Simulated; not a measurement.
Runs of the program on Ge. It takes space group Cmcm (No. 63, orthorhombic). Conventional cell: a = 2.976 Å, b = 5.189 Å, c = 4.728 Å, α = 90.00°, β = 90.00°, γ = 90.00°. Ge (site symmetry m2m) is surrounded by 12 Ge at 2.92 to 2.99 Å. This isn't the form of Ge at room conditions, which is diamond.

```csv
task,level,spin,cell,k mesh,points for each segment of the path,atoms under strain,gap on the mesh (eV),pressure (GPa),relaxed volume (Å³/atom)
relaxation of cell and atoms,BLYP,off,relaxed,10 × 10 × 6,-,-,none,0.0,21.46
band structure,PBEsol,"SOC, no magnetisation",as given,7 × 7 × 5,14,-,none,0.4,-
band structure,PBEsol,off,as given,10 × 10 × 6,14,-,none,(a),-
elastic constants,PBEsol,off,as given,7 × 7 × 5,-,relaxed,none,0.4,-
relaxation of cell and atoms,PBEsol,off,relaxed,10 × 10 × 6,-,-,none,0.0,18.36
```

Alike in all rows: potentials or basis built-in PAW; cutoff (eV) 420; smearing fermi-dirac 0.05 eV.

Estimate the missing entries.

(a) 0.5.

Caveats: the PAW data sets come from PBE, with cores solved anew for the run's functional, which leaves a small shift of forces and pressure; the plane-wave basis is chosen anew once the cell has moved, so the energies of steps on either side of that aren't comparable (some runs); the volume moved by over 15 % (some runs); the elastic tensor has a negative eigenvalue, so either the cell is unstable as it stands or the mesh is too thin (some runs).

A k mesh can miss the band edges, and rows without SOC leave out spin-orbit coupling on Ge.

A gap of «none» marks a metal or a gap under the smearing width.

Runs at the PBE level aren't shown here.

Wall time of the runs with 2 atoms in the input: PBEsol band structure, 4 s; PBEsol band structure with spin-orbit coupling, 31 s; BLYP cell relaxation, 44 s; PBEsol cell relaxation, 55 s; PBEsol elastic-constant run, 61 s. They ran on 2 threads of Arm Neoverse V1. Launch command: `dft run input.yaml --threads 2 --pin off --max-ram 5632MiB --backend cpu --events-out ev --progress --plain --runs-dir out`. This isn't a like-for-like benchmark. The hosts were shared, and the program was a development build.
